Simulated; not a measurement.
Is this NiO2 structure stable?

It was relaxed at this level from a cell as deposited in COD.

Theory: DFT PBE, scalar-relativistic, plane waves, PAW. Settings of the last relaxation (3-atom cell): 420 eV, 12×12×12 k points, Gaussian smearing of 0.02 eV, no spin polarisation.

```cif
data_structure
_symmetry_space_group_name_H-M 'P 1'
_symmetry_Int_Tables_number 1
_cell_length_a 5.5636
_cell_length_b 5.5636
_cell_length_c 5.5636
_cell_angle_alpha 29.376
_cell_angle_beta 29.376
_cell_angle_gamma 29.376
_cell_volume 36.67
loop_
_atom_site_label
_atom_site_type_symbol
_atom_site_fract_x
_atom_site_fract_y
_atom_site_fract_z
_atom_site_occupancy
Ni1 Ni 0.00000 0.00000 0.00000 1
O1 O 0.72568 0.72568 0.72568 1
O2 O 0.27432 0.27432 0.27432 1
```

The zero of energy is the elements' standard structures at the same level (O₂ as a molecule); no fitted shifts are applied.

Question: These tests were run: energy against the elements; phonons at Γ. What do they show?

Answer:

```tsv
test	result
energy against the elements	−0.703 eV/atom
phonons at Γ	lowest optical mode 478 cm⁻¹
```

It fails none of these tests. Competing phases weren't compared here. Phonons away from Γ weren't computed.

No dispersion correction is applied, so the spacing and binding between layers, chains or molecules are poorly described. No Hubbard U is applied to the 3d shell of Ni. Trial moments died out on the coarse mesh, so the last step has no spin; another magnetic start might hold. The run for the phonons used a 12×12×12 k mesh.

Wall-clock times, where recorded: PBE single point (3 atoms), 9.2 s; PBE cell relaxation (2 runs, 3 atoms), 1.7 to 2 min each; PBE phonon run, 8.5 min. They ran on one thread of Arm Neoverse V2. Launch command: `dft run input.yaml --threads 1 --pin off --max-ram 2560MiB --backend cpu --events-out ev --progress --plain --runs-dir out`. This isn't a like-for-like benchmark. The hosts were shared, and the program was a development build.
